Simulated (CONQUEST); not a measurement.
GaP:

```
Ga P
1.0
     3.84172    0.00000    0.00000
     0.00000    6.33293    0.00000
     0.00000    0.00000    6.65405
Ga P
4 4
Direct
  0.00000 0.00005 0.66667
  0.50000 0.00005 0.16667
  0.00000 0.50005 0.33333
  0.50000 0.50005 0.83333
  0.00000 0.37395 0.66667
  0.50000 0.37395 0.16667
  0.00000 0.87395 0.33333
  0.50000 0.87395 0.83333
```

Measurements of this composition are mostly on another form, of space group No. 216.

| Item | Value |
| --- | --- |
| Program | CONQUEST 1.3 |
| Task | single point |
| Functional | PBE |
| Potentials or basis | PseudoDojo NC PBE, DZP, grid cutoff 120 Ha |
| k mesh | 7 × 4 × 4 |
| Occupations | fermi-dirac, width 0.05 eV |
| Spin | no spin polarisation |

On this cell: pressure 3.5 GPa; largest force 0.031 eV/Å; band gap on the k mesh 1.35 eV.

The same run follows on a disturbed copy (atoms moved at random, drawn with an rms of 0.05 Å):

```xyz
8
Lattice="3.8417 0.0000 0.0000 0.0000 6.3329 0.0000 0.0000 0.0000 6.6541" Properties=species:S:1:pos:R:3 pbc="T T T"
Ga    0.0456    0.0457    4.4771
Ga    1.9664    0.0457    1.1501
Ga    1.9113    3.1380    5.5780
Ga    3.8322    3.1380    2.2510
P     1.9080    2.3554    1.1302
P     3.8288    2.3554    4.4572
P     1.9041    5.5350    5.5601
P     3.8250    5.5350    2.2331
```

Question: What changes?

Answer: The energy moves by +12.1 meV/atom; pressure 3.6 GPa; largest force 0.985 eV/Å; band gap on the k mesh 1.22 eV.

Forces in eV/Å, atoms in the order of the input:
```
Ga  -0.624 -0.707 -0.285
Ga  -0.624 -0.707 -0.285
Ga  -0.057  0.417 -0.143
Ga  -0.057  0.417 -0.143
P    0.055  0.373  0.130
P    0.055  0.373  0.130
P    0.630 -0.089  0.296
P    0.630 -0.089  0.296
```

Stress tensor (GPa, compression positive):
```
 3.52 -0.78  0.72
-0.78  4.37 -0.48
 0.72 -0.48  3.02
```

Caveats: the box holds several primitive cells, so bands are folded and the points are those of the box's own zone; an odd mesh through Γ misses points on the zone boundary, where band edges often lie; the basis of atomic orbitals isn't converged, which shifts pressures, moduli and gaps.

Run times: of two timed runs behind this (PBE single point), the shorter took 49 s of wall time and the longer 58 s, on one thread of AMD EPYC 9R45 (Zen 5). Launch command: `Conquest`. The hosts were shared, so the times are rough.
